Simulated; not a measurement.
## A point defect in MgO

Theory: DFT PBE, scalar-relativistic, plane waves, PAW. Settings: 420 eV cutoff, 2×2×2 k-mesh, shifted by half a step, Gaussian smearing of 0.01 eV, collinear spin.

Host crystal, relaxed:

```cif
data_structure
_symmetry_space_group_name_H-M 'P 1'
_symmetry_Int_Tables_number 1
_cell_length_a 3.0077
_cell_length_b 3.0077
_cell_length_c 3.0077
_cell_angle_alpha 60.000
_cell_angle_beta 60.000
_cell_angle_gamma 60.000
_cell_volume 19.24
loop_
_atom_site_label
_atom_site_type_symbol
_atom_site_fract_x
_atom_site_fract_y
_atom_site_fract_z
_atom_site_occupancy
Mg1 Mg 0.00000 0.00000 0.00000 1
O1 O 0.50000 0.50000 0.50000 1
```

Supercell of 32 atoms, rows in host cell vectors: 1 -3 1; 1 1 1; -3 1 1. Atoms relax at the host's cell, keeping the symmetry that the supercell leaves at the site. The cell is small, so energies carry finite-size errors of tenths of an eV. The host's Kohn–Sham gap is 4.46 eV. Atoms are taken from and returned to the elements' standard states. Charged cells are corrected for image charges with the computed static dielectric tensor (mean 11.2) and aligned with the host's potential at far atoms (alignment terms reach 0.32 eV; the program doubts the alignment in some charges, where it is up to 0.32 eV). No band-filling term is added, and the Fermi level counts from the host's valence band top.

Starting moments were lost in some runs.

The defect is a foreign atom on a Mg site at (0.000, 0.000, 0.000) of the host cell.

| charge | E_f at the valence band top (eV) | over the neutral state (eV) | moment (μB) | largest move (Å) | atoms near the site |
| --- | --- | --- | --- | --- | --- |
| +1 | 4.07 | -0.93 | 2.00 | 0.05 | 6 O at 2.08 Å |
| 0 | 5.00 | 0.00 | 1.00 | 0.03 | 6 O at 2.15 Å |
| -1 | 7.32 | 2.32 | 0.00 | 0.11 | 6 O at 2.24 Å |

Among the charges computed the stable one is +1 at the valence band top, changing to 0 at 0.93 eV, changing to -1 at 2.32 eV. In charge 0 the cell has partly filled bands: a level of the defect may be part filled, the carrier may sit in the host's bands, or levels may cross between the k points, so transitions that involve it are doubtful.

Which element is it? Judge by the nearest distance in charge 0 and covalent radii.
A. Si
B. Cu
C. P
D. Ge
E. H

B. The nearest neighbour is O at 2.15 Å, and the summed covalent radii with O are 1.98 Å for Cu, 1.86 Å for Ge, 0.97 Å for H, 1.73 Å for P, 1.77 Å for Si, so Cu fits best. Bonds can miss such sums by a tenth of an ångström or more.

Time and hardware: 7 of the runs behind this needed 2.4 to 47 s of wall time each (median 36 s), on 1 to 4 threads of Arm Neoverse N1 or Arm Neoverse V1 (where recorded). Among them: PBE single point, 2.4 s on 4 threads; PBE relaxation (3 runs), 36 to 47 s each on 4 threads. Launch command of the longest: `dft run input.yaml --threads 4 --pin off --max-ram 6144MiB --backend cpu --events-out ev --progress --plain --runs-dir out`. This isn't a like-for-like benchmark. Some machines were shared, so the times are rough. The program was a development build.
